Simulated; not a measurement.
**MgTe (Fm-3m): how far a G0W0 gap depends on its settings**

Aim: test how the G0W0 gap of MgTe built on the database structure prototype moves with the number of bands, the screening cutoff and the other choices.

Code: the unnamed code. G0W0, plane waves. The values are computed, spin-unpolarised, and not measurements.

## 1. The structure to begin with

The cell was relaxed beforehand with r2SCAN.

Space group Fm-3m (No. 225), cubic; a = 5.951 Å in the conventional setting, 26.34 Å³ an atom. Around Mg lie 6 Te at 2.98 Å; around Te lie 6 Mg at 2.98 Å.

As a file:

```
Mg Te
1.0
     0.00000    2.97541    2.97541
     2.97541    0.00000    2.97541
     2.97541    2.97541    0.00000
Mg Te
1 1
Direct
  0.00000 0.00000 0.00000
  0.50000 0.50000 0.50000
```

## 2. From PBE, 60 empty bands, 80 eV, plasmon_pole_fit_frequency 5

input.yaml

```yaml
crystal:
  lattice:
    - [0.0, 2.9754143506, 2.9754143506]
    - [2.9754143506, 0.0, 2.9754143506]
    - [2.9754143506, 2.9754143506, 0.0]
  atoms:
    - { symbol: Mg, position: [0.0, 0.0, 0.0] }
    - { symbol: Te, position: [0.5, 0.5, 0.5] }
kpoints:
  mp_grid: { grid: [4, 4, 4] }
hamiltonian:
  xc: pbe
scf:
  occupations: { method: fixed }
gw:
  n_empty_bands: 60
  ecut_chi: 80
  qp_bands: [v1, c1]
  qp_kpoints: band_edges
  screening: { model: godby_needs }
  plasmon_pole_fit_frequency: 5
```

On the command line:

```bash
$ dft run input.yaml --threads 4 --pin off --max-ram 4608MiB --backend cpu --events-out ev --progress --plain --runs-dir out
```

The program printed (excerpt; [...] marks lines left out):

```text
Warning: RAYON_NUM_THREADS=4 ignored (pool sized by the plan → 4); use --threads N
[...]
Pseudopotentials: kind: paw
Pseudopotential: Mg, paw, valence charge 10, recommended cutoff 420 eV (normal), Mg.paw
Pseudopotential: Te, paw, valence charge 16, recommended cutoff 420 eV (normal), Te.paw
Functional definition: PBE
[...]
Crystal: 2 atoms, lattice volume = 52.683 Å³
Basis set: ecut = 420 eV, 965 PW (Γ)
Bands: 17, of which v1, the nominal top of the filled ones, is band 13 counted from 1 (12 counted from 0)
Symmetry: 48 space group operations
Space group: Fm-3m (ITA 225), of the structure as read, at distance tolerance 3.7e-5 Å
k-points: 8 of 64
[...]
SCF iter   1: F=—  HF=-8905.298059 eV  |F-HF|=—  |Δ(HF+E_count)|=         —  Δρ=6.83e-4  dr2=2.91e-4  ethr=1.77e-3  ⟨swp⟩=4.9  Hψ=604  notcnv=0  defer=13
[...]
SCF iter   7: F=-8905.296823 eV  HF=-8905.296823 eV  |F-HF|=2.92e-8  |Δ(HF+E_count)|=   2.02e-7  Δρ=5.66e-6  dr2=1.98e-8  ethr=3.85e-10  ⟨swp⟩=5.9  Hψ=526  notcnv=0
[...]
NSCF: frozen V_eff on 8 k-points
G₀W₀ screening: q 1/8
G₀W₀ screening: q 2/8 (q-point 5)
G₀W₀ screening: q 3/8 (q-point 6)
G₀W₀ screening: q 4/8 (q-point 2)
G₀W₀ screening: q 5/8 (q-point 4)
G₀W₀ screening: q 6/8 (q-point 8)
G₀W₀ screening: q 7/8 (q-point 3)
G₀W₀ screening: q 8/8 (q-point 7)
G₀W₀ self-energy: k 1/5
G₀W₀ self-energy: k 2/5
G₀W₀ self-energy: k 3/5
G₀W₀ self-energy: k 4/5
G₀W₀ self-energy: k 5/5
NSCF: frozen V_eff on 1 k-points
[...]
  gw.qp_kpoints: band_edges: 5 of 8 stored k-points solved, in 1 pass; an edge of the gap read off the rows below is read off those points alone
    valence top: of the k-points left out ik 5 came nearest to being solved in a further pass, in band 13 (counted from 1, as in the quasiparticle table): it holds the edge there only if its correction is more favourable than any solved in that band by at least 0.574 eV; those differ by 0.155 eV
    conduction bottom: of the k-points left out ik 3 came nearest to being solved in a further pass, in band 14 (counted from 1, as in the quasiparticle table): it holds the edge there only if its correction is more favourable than any solved in that band by at least 2.170 eV; those [...]
    ik  band        ε_KS         Σx   Σc(E_QP)       V_xc       Z   E_QP_lin       E_QP  E_QP is
     0    13      7.6870   -15.9686     1.8208   -13.9337  0.7550     7.4725     7.4729  root
     0    14      9.8521    -8.4368    -3.7054   -12.8545  0.7713    10.5696    10.5644  root
     1    13      7.4043   -15.7073     1.8728   -13.5975  0.7538     7.1667     7.1673  root
     1    14     11.1152    -6.7035    -3.8094   -11.0194  0.7701    11.6251    11.6217  root
     2    13      7.1781   -15.5974     1.9495   -13.3913  0.7522     6.9208     6.9215  root
     2    14     10.8611    -6.0855    -3.7138   -10.2192  0.7738    11.2827    11.2809  root
     4    13      6.4113   -15.1810     2.1345   -12.7223  0.7462     6.0856     6.0871  root
     4    14      9.8247    -6.4721    -3.5130   -10.3729  0.7680    10.2141    10.2125  root
     6    13      5.8738   -15.1179     2.3294   -12.4195  0.7401     5.5031     5.5047  root
     6    14      8.1054    -6.9487    -3.1000   -10.4408  0.7692     8.4987     8.4974  root
```

Run time: 4.2 s. Hardware: 4 threads of Arm Neoverse N1, shared host; peak memory 0.31 GiB.

On its 4×4×4 mesh the gap goes from 0.42 eV (PBE) to 1.02 eV, a shift of +0.60 eV, with 60 empty bands and a screening cutoff of 80 eV. The renormalisation factors Z of the two edge bands lie between 0.74 and 0.77.

## 3. From HSE06, 15 empty bands, 60 eV

Edit input.yaml of step 2 so:

```diff
@@ -11,3 +11,3 @@
 hamiltonian:
-  xc: pbe
+  xc: hse06
 scf:
@@ -15,7 +15,6 @@
 gw:
-  n_empty_bands: 60
-  ecut_chi: 80
+  n_empty_bands: 15
+  ecut_chi: 60
   qp_bands: [v1, c1]
   qp_kpoints: band_edges
-  screening: { model: godby_needs }
-  plasmon_pole_fit_frequency: 5
+  screening: { model: contour_deformation }
```

On the command line:

```bash
$ dft run input.yaml --threads 4 --pin off --max-ram 4608MiB --backend cpu --events-out ev --progress --plain --runs-dir out
```

The program printed:

```text
Warning: RAYON_NUM_THREADS=4 ignored (pool sized by the plan → 4); use --threads N
Engine: dft, aarch64-unknown-linux-gnu
Pseudopotentials: kind: paw
Pseudopotential: Mg, paw, valence charge 10, recommended cutoff 420 eV (normal), Mg.paw
Pseudopotential: Te, paw, valence charge 16, recommended cutoff 420 eV (normal), Te.paw
Functional definition: HSE06
  parameter a = 0.25
  parameter omega = 0.11/bohr
  exchange = pbe_x - a*pbe_x_sr(omega) + a*exact_x_sr(omega)
  correlation = pbe_c
davidson cushion auto → on  (no smearing: the cushion is to keep the highest requested band from converging to the state above it; pin scf.eigensolver.cushion to override)
Crystal: 2 atoms, lattice volume = 52.683 Å³
Basis set: ecut = 420 eV, 965 PW (Γ)
Bands: 17, of which v1, the nominal top of the filled ones, is band 13 counted from 1 (12 counted from 0)
Symmetry: 48 space group operations
Space group: Fm-3m (ITA 225), of the structure as read, at distance tolerance 3.7e-5 Å
k-points: 8 of 64
Non-local potential: Mg, projectors of the file, l = 0: 3, l = 1: 2, l = 2: 1
Non-local potential: Te, projectors of the file, l = 0: 2, l = 1: 2, l = 2: 2, l = 3: 2
PAW form: soft (Blöchl's): semilocal exchange-correlation on the pseudo side does not see the compensation charge
PAW frozen core: Mg, regenerated for the run's functional, and the local potential with it (the file was generated under x = pbe(κ = 0.804, μ = 0.2195149727645171), c = pbe(β = 0.06672455060314922))
PAW frozen core: Te, regenerated for the run's functional, and the local potential with it (the file was generated under x = pbe(κ = 0.804, μ = 0.2195149727645171), c = pbe(β = 0.06672455060314922))
PAW one-centre angular grid: Mg, 110 points (default); XC on 96 Gauss nodes
PAW one-centre angular grid: Te, 590 points (default); XC on 64 Gauss nodes
Initial density: superposition of atomic densities (neutral atoms: chi_scale 0, normalization atom), corrected by the library's trained network
Initial wavefunctions: pseudopotential atomic-orbital guess
Functional: x = pbe(κ = 0.804, μ = 0.2195149727645171), c = pbe(β = 0.06672455060314922), warm-up for x = pbe(κ = 0.804, μ = 0.2195149727645171) + 0.25 (exact − pbe) at short range (hse, ω = 0.20786987370883472 Å⁻¹), c = pbe(β = 0.06672455060314922); HSE06 as pw.x's `hse` composes it (authors' and Libxc's form: `xc: wpbeh`)
SCF iter   1: F=—  HF=-8905.296454 eV  |F-HF|=—  |Δ(HF+E_count)|=         —  Δρ=5.27e-4  dr2=1.40e-4  ethr=1.77e-3  ⟨swp⟩=9.8  Hψ=651  notcnv=0
preconditioner: auto → none  [insulator: Δε(μ)=0.422 eV  Ē_g=9.443 eV  n_scr=14 (ndim 8)  ℏωp=14.5 eV  f_vac=0.000]
SCF iter   2: F=—  HF=-8905.296763 eV  |F-HF|=—  |Δ(HF+E_count)|=   3.09e-4  Δρ=2.62e-4  dr2=3.08e-5  ethr=5.38e-7  ⟨swp⟩=6.1  Hψ=529  notcnv=0  defer=4
iter 3 solved again at ethr=4.24e-9 eV; its pass at ethr=1.19e-7 eV (dr2=1.10e-6 eV) is discarded
SCF iter   3: F=-8905.296817 eV  HF=-8905.296817 eV  |F-HF|=1.88e-7  |Δ(HF+E_count)|=   5.46e-5  Δρ=4.11e-5  dr2=1.09e-6  ethr=4.24e-9  ⟨swp⟩=3.1  Hψ=690  notcnv=0  defer=2
SCF 1 stopped early in 3 iterations: F = -8905.296817 eV  dr2 = 1.09e-6
Initial density: handed on by an earlier stage of this run
Initial wavefunctions: those handed on with the density
Functional: x = pbe(κ = 0.804, μ = 0.2195149727645171) + 0.25 (exact − pbe) at short range (hse, ω = 0.20786987370883472 Å⁻¹), c = pbe(β = 0.06672455060314922); HSE06 as pw.x's `hse` composes it (authors' and Libxc's form: `xc: wpbeh`)
Exchange kernel: α = 0.2500, screened, ω = 0.2079 Å⁻¹, Wigner–Seitz truncation, v(0) = 1033.1466 eV·Å³, q-mesh 4×4×4, nearest image of the exchange supercell L = 16.83 Å, pair-density grid 15×15×15, without the augmentation charges, whose exchange is taken in its separable form by FFT convolution over the k-point mesh (sized by the pseudopotential files, 24×24×24 at the most), smooth part of the exact exchange by density-matrix convolution
Frozen-core exchange: fock
SCF iter   1: F=—  HF=-8910.260828 eV  |F-HF|=—  |Δ(HF+E_count)|=         —  Δρ=3.54e-3  dr2=4.92e-3  ethr=4.20e-8  ⟨swp⟩=8.1  Hψ=806  notcnv=0
preconditioner: auto → none  [insulator: Δε(μ)=1.070 eV  Ē_g=10.694 eV  n_scr=14 (ndim 8)  ℏωp=14.5 eV  f_vac=0.000]
SCF iter   2: F=—  HF=-8910.258481 eV  |F-HF|=—  |Δ(HF+E_count)|=   2.35e-3  Δρ=1.34e-3  dr2=8.35e-4  ethr=4.20e-8  ⟨swp⟩=5.0  Hψ=592  notcnv=0
SCF iter   3: F=—  HF=-8910.261366 eV  |F-HF|=—  |Δ(HF+E_count)|=   2.89e-3  Δρ=6.03e-4  dr2=1.51e-4  ethr=4.20e-8  ⟨swp⟩=4.8  Hψ=575  notcnv=0
SCF iter   4: F=—  HF=-8910.261323 eV  |F-HF|=—  |Δ(HF+E_count)|=   4.28e-5  Δρ=1.22e-4  dr2=6.79e-6  ethr=4.20e-8  ⟨swp⟩=4.0  Hψ=419  notcnv=0
SCF iter   5: F=-8910.261347 eV  HF=-8910.261347 eV  |F-HF|=3.10e-8  |Δ(HF+E_count)|=   2.36e-5  Δρ=3.14e-5  dr2=4.80e-7  ethr=1.61e-8  ⟨swp⟩=4.0  Hψ=385  notcnv=0
SCF 2 stopped early in 5 iterations: F = -8910.261347 eV  dr2 = 4.80e-7
hybrid outer 1: dexx = +3.316e-3 eV, tail = 6.53e-5 eV
Exchange kernel: α = 0.2500, screened, ω = 0.2079 Å⁻¹, Wigner–Seitz truncation, v(0) = 1033.1466 eV·Å³, q-mesh 4×4×4, nearest image of the exchange supercell L = 16.83 Å, pair-density grid 15×15×15, without the augmentation charges, whose exchange is taken in its separable form by FFT convolution over the k-point mesh (sized by the pseudopotential files, 24×24×24 at the most), smooth part of the exact exchange by density-matrix convolution
Frozen-core exchange: fock
SCF iter   1: F=—  HF=-8910.261364 eV  |F-HF|=—  |Δ(HF+E_count)|=         —  Δρ=3.38e-5  dr2=8.85e-7  ethr=1.26e-6  ⟨swp⟩=2.1  Hψ=305  notcnv=0
preconditioner: auto → none  [insulator: Δε(μ)=1.073 eV  Ē_g=10.686 eV  n_scr=14 (ndim 8)  ℏωp=14.5 eV  f_vac=0.000]
iter 2 solved again at ethr=8.78e-11 eV; its pass at ethr=3.31e-9 eV (dr2=2.28e-8 eV) is discarded
SCF iter   2: F=-8910.261364 eV  HF=-8910.261364 eV  |F-HF|=1.96e-8  |Δ(HF+E_count)|=   3.70e-7  Δρ=9.41e-6  dr2=3.52e-8  ethr=8.78e-11  ⟨swp⟩=2.6  Hψ=756  notcnv=0
SCF 3 converged in 2 iterations: F = -8910.261364 eV  dr2 = 3.52e-8
hybrid outer 2: dexx = +1.157e-7 eV, tail = 1.08e-7 eV, Δε = 3.38e-3 eV (about 3.88e-4 eV left of the loop's levels)
NSCF: frozen V_eff on 8 k-points
Exchange-term sweep: 0 of 8 (spin, k) points
Exchange-term sweep: 1 of 8 (spin, k) points
Exchange-term sweep: 2 of 8 (spin, k) points
Exchange-term sweep: 3 of 8 (spin, k) points
Exchange-term sweep: 4 of 8 (spin, k) points
Exchange-term sweep: 5 of 8 (spin, k) points
Exchange-term sweep: 6 of 8 (spin, k) points
Exchange-term sweep: 7 of 8 (spin, k) points
Exchange-term sweep: 8 of 8 (spin, k) points
G₀W₀ screening: q 1/8
G₀W₀ screening: q 2/8 (q-point 5)
G₀W₀ screening: q 3/8 (q-point 6)
G₀W₀ screening: q 4/8 (q-point 2)
G₀W₀ screening: q 5/8 (q-point 4)
G₀W₀ screening: q 6/8 (q-point 8)
G₀W₀ screening: q 7/8 (q-point 3)
G₀W₀ screening: q 8/8 (q-point 7)
G₀W₀ self-energy: k 1/5
G₀W₀ self-energy: k 2/5
G₀W₀ self-energy: k 3/5
G₀W₀ self-energy: k 4/5
G₀W₀ self-energy: k 5/5
NSCF: frozen V_eff on 1 k-points
hybrid SCF converged: 2 outer / 7 inner (+3 warm-up), last move |dexx| = 1.16e-7 eV, tail = 1.08e-7 eV
Stability not checked: this state was not tested for a lower state beside it, because the functional holds exact exchange (a hybrid, or Hartree-Fock), whose exchange loop this test does not read (fock_operator; see scf.lower_state_search)
Free energy (F): -8910.261364 eV
Frozen-core exchange: fock
Harris-Foulkes:  -8910.261364 eV  (|F-HF|=1.96e-8)
Internal energy: -8910.261364 eV  (E = F + TS)
E sigma→0 (E₀):  -8910.261364 eV
Fermi energy:    7.214079 eV
--- Per-component energies (eV) ---
  E_band       = -668.983825
  E_kinetic    = 257.356748
  E_local      = -2791.202881  (includes V_loc(G=0)·N_el)
  E_nonlocal   = -216.470983
  E_hartree    = 1351.747527
  E_xc         = -124.512078
  E_vxc        = -114.924742  (∫ρ·V_xc dr)
  E_exx        = -96.637209  (= α·E_x^exact, valence–valence)
  E_paw        = -4893.633320  (= ΣΔE_a)
  E_vpaw       = -313.965701  (= ΣTr[D̂ρ^β])
  E_aug_tail   = -0.000174  (compensation charges beyond the density's cutoff)
  E_ewald      = -2396.693404
  E_core_change = -0.215590  (= ΣΔE_core)
  E_smearing   = -0.000000  (= −TS)
  E_closure    = -0.000000  (closes the sum)
  Σ components = -8910.261364   (vs F -8910.261364, Δ=0.00e0)
--- Band table (eV; the first three rows and the last of 8) ---
  k-point 0: bands = ["-74.1574", "-39.0514", "-39.0514", "-39.0514", "-30.7353", "-30.7353", "-30.7230", "-30.7230", "-30.7230", "-5.2826", "7.2141", "7.2141", "7.2141", "10.2667", "14.0557"]
  k-point 1: bands = ["-74.1574", "-39.0521", "-39.0515", "-39.0515", "-30.7351", "-30.7351", "-30.7226", "-30.7223", "-30.7223", "-4.7395", "4.0628", "6.9082", "6.9082", "11.4648", "13.4505"]
  k-point 2: bands = ["-74.1574", "-39.0528", "-39.0517", "-39.0517", "-30.7349", "-30.7349", "-30.7222", "-30.7215", "-30.7215", "-3.9915", "1.9337", "6.6585", "6.6585", "11.1530", "12.4641"]
  k-point 7: bands = ["-74.1573", "-39.0524", "-39.0524", "-39.0520", "-30.7356", "-30.7343", "-30.7220", "-30.7220", "-30.7202", "-3.5593", "3.7086", "3.7086", "4.3224", "11.2209", "13.4058"]
  guard bands above this table: 2 of the run's 17 bands. The solve was not asked for them (output.publish_guard_bands: true or output.eigenvalues: true publishes all)
--- G₀W₀: contour deformation, 7 samples at zero and on the imaginary axis and 1 off it, 64 q-points, 15 empty bands' worth ---
  eigenvalues of the whole cell's RPA ε∞ on this k-mesh (on a slab, of 1 + 4πα/V) = 8.8467, 8.8467, 8.8467; static W/v taken at q = 0 is 0.113037
  bands read: the sum over 28 bands ends inside a degenerate multiplet in 1 slot, whose members it reads at an even weight; the widest, k=0: bands 28 to 30 (counted from 1) at 1/3 each
  gw.qp_kpoints: band_edges: 5 of 8 stored k-points solved, in 1 pass; an edge of the gap read off the rows below is read off those points alone
    valence top: of the k-points left out ik 5 came nearest to being solved in a further pass, in band 13 (counted from 1, as in the quasiparticle table): it holds the edge there only if its correction is more favourable than any solved in that band by at least 0.618 eV; those differ by 0.167 eV
    conduction bottom: of the k-points left out ik 3 came nearest to being solved in a further pass, in band 14 (counted from 1, as in the quasiparticle table): it holds the edge there only if its correction is more favourable than any solved in that band by at least 2.292 eV; those differ by 0.282 eV
    ik  band        ε_KS         Σx   Σc(E_QP)       V_xc       Z   E_QP_lin       E_QP  E_QP is
     0    13      7.2141   -15.9700     2.1043   -14.3720  0.8000     7.7180     7.7204  root
     0    14     10.2667    -8.2429    -3.2259   -12.3840  0.8116    11.1920    11.1819  root
     1    13      6.9082   -15.7210     2.1336   -14.0661  0.7982     7.3846     7.3869  root
     1    14     11.4648    -6.4947    -3.2855   -10.5243  0.8086    12.2159    12.2088  root
     2    13      6.6585   -15.6077     2.1888   -13.8791  0.7962     7.1166     7.1188  root
     2    14     11.1530    -5.9822    -3.2163    -9.8682  0.8125    11.8281    11.8227  root
     4    13      5.8303   -15.2134     2.2951   -13.2970  0.7874     6.2074     6.2091  root
     4    14     10.0812    -6.2531    -3.0695    -9.9560  0.8067    10.7192    10.7146  root
     6    13      5.2371   -15.1420     2.4348   -13.0462  0.7793     5.5745     5.5762  root
     6    14      8.2864    -6.7262    -2.7658   -10.1332  0.8088     8.9312     8.9275  root
```

Wall time 19 s (4 threads of Arm Neoverse N1, shared host); peak memory 0.7 GiB.

On its 4×4×4 mesh the gap goes from 1.07 eV (HSE06) to 1.21 eV, a shift of +0.14 eV, with 15 empty bands and a screening cutoff of 60 eV. The renormalisation factors Z of the two edge bands lie between 0.78 and 0.81.

[end of part 1 of 2]
